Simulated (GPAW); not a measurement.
Here is a GPAW 26.7.0 calculation.

run.py

```python
from ase import Atoms
from ase.dft.bandgap import bandgap
from ase.io import write
from ase.units import GPa
from ase.parallel import parprint
from gpaw import GPAW, PW, setup_paths

setup_paths.insert(0, '.')

atoms = Atoms(['W', 'V', 'C', 'C'],
              cell=[[1.5170411163, 0.8758640969, 4.933893193],
                    [-1.5170411163, 0.8758640969, 4.933893193],
                    [0.0, -1.7517281937, 4.933893193]],
              scaled_positions=[[-0.030118, 0.00358, 0.028769],
                                [0.484704, 0.514171, 0.4992],
                                [0.264473, 0.24655, 0.226976],
                                [0.742826, 0.761228, 0.760573]],
              pbc=True)
atoms.set_initial_magnetic_moments([0.0, 2.0, 0.0, 0.0])

calc = GPAW(mode=PW(800),
            xc='PBEsol',
            kpts={'size': (10, 10, 10), 'gamma': True},
            occupations={'name': 'fermi-dirac', 'width': 0.05},
            nbands=33,
            convergence={'density': 1e-05, 'energy': 1e-05},
            maxiter=150,
            txt='gpaw.txt')
atoms.calc = calc
energy = atoms.get_potential_energy()
forces = atoms.get_forces()
stress = atoms.get_stress()
calc.write('gs.gpw')
write('result.traj', atoms)
parprint(f'Energy: {energy:.6f} eV')
parprint('Forces (eV/A):')
parprint(forces.round(4))
parprint('Stress (GPa):', (stress / GPa).round(3))
parprint('Moments:', calc.get_magnetic_moments().round(3))
parprint('Fermi level:', round(calc.get_fermi_level(), 4), 'eV')
parprint(f'Gap: {bandgap(calc)[0]:.4f} eV, direct: {bandgap(calc, direct=True)[0]:.4f} eV')
```

Potentials or basis: PAW data sets generated in the run's folder for this functional, pw.

The run is started by

```sh
$ gpaw-setup -f PBEsol C V W
$ OMP_NUM_THREADS=1 mpirun -n 4 gpaw python run.py
```

(1) Estimate the pressure.

(2) What does it give for the band gap on the k mesh?

Answers

(1) -8.8 GPa.

(2) none (metal or under the smearing width).

Caveat: the program warned that so skewed a cell can give wrong results.

The PBEsol single point behind this (4 atoms in its input) took 20 min on 4 MPI ranks of Arm Neoverse V1. The host was shared with other jobs, which can slow a run.
